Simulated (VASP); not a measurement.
Write the native input for VASP 6.6.1 that does the following.

```
Task                   : electric field gradients
Functional             : PBE
Potentials or basis    : VASP PAW PBE potentials, release 64 (Rb_sv, B, H)
Cutoff                 : 520 eV
k mesh                 : 5 × 5 × 5
Occupations            : fermi-dirac, width 0.05 eV
Spin                   : no spin polarisation
Dipole correction      : no
Further INCAR settings : LREAL = Auto; ALGO = Fast; EDIFF = 1e-08; NBANDS = 52
```

The structure of RbB6H6 lies in POSCAR:

```
RbB6H6
1.0
    0.0000000000      5.4398570600      5.4398570600
    5.4398570600      0.0000000000      5.4398570600
    5.4398570600      5.4398570600      0.0000000000
Rb B H
2 12 12
Direct
    0.2500000000      0.2500000000      0.2500000000
    0.7500000000      0.7500000000      0.7500000000
    0.9492397300      0.0507602700      0.7864504200
    0.7864504200      0.2135495800      0.9492397300
    0.9492397300      0.2135495800      0.0507602700
    0.0507602700      0.2135495800      0.7864504200
    0.0507602700      0.7864504200      0.9492397300
    0.2135495800      0.9492397300      0.7864504200
    0.7864504200      0.9492397300      0.0507602700
    0.9492397300      0.7864504200      0.2135495800
    0.7864504200      0.0507602700      0.2135495800
    0.0507602700      0.9492397300      0.2135495800
    0.2135495800      0.7864504200      0.0507602700
    0.2135495800      0.0507602700      0.9492397300
    0.6353079400      0.3646920600      0.9118556800
    0.9118556800      0.0881443200      0.6353079400
    0.9118556800      0.3646920600      0.0881443200
    0.0881443200      0.3646920600      0.6353079400
    0.0881443200      0.6353079400      0.9118556800
    0.3646920600      0.9118556800      0.6353079400
    0.6353079400      0.9118556800      0.0881443200
    0.9118556800      0.6353079400      0.3646920600
    0.6353079400      0.0881443200      0.3646920600
    0.0881443200      0.9118556800      0.3646920600
    0.3646920600      0.6353079400      0.0881443200
    0.3646920600      0.0881443200      0.9118556800
```

The cell comes from a database or a generator and needn't be the stable form of this composition.

The input as run:

INCAR

```
SYSTEM = RbB6H6
PREC = Accurate
ENCUT = 520
EDIFF = 1E-8
ISMEAR = -1
SIGMA = 0.05
LREAL = Auto
LASPH = .TRUE.
NELM = 80
ALGO = Fast
ISIF = 2
LWAVE = .FALSE.
LCHARG = .FALSE.
GGA = PE
LEFG = .TRUE.
NBANDS = 52
```

KPOINTS

```
regular mesh
0
G
  5 5 5
  0 0 0
```

Potentials or basis: VASP PAW PBE potentials, release 64 (Rb_sv, B, H).

The run is started by

```console
$ cat potpaw_PBE.64/Rb_sv/POTCAR potpaw_PBE.64/B/POTCAR potpaw_PBE.64/H/POTCAR > POTCAR
$ mpirun -np 1 vasp_std > vasp.out
```

It gave:

The pressure is 0.8 GPa. The largest force is 0.134 eV/Å and the band gap on the k mesh is 5.57 eV, indirect (least direct gap 5.67 eV).

Caveat: an odd mesh through Γ misses points on the zone boundary, where band edges often lie.

Wall time 20 min on 1 thread of Intel(R) Xeon(R) Platinum 8488C (Sapphire Rapids) (shared host), peak memory 0.53 GiB.
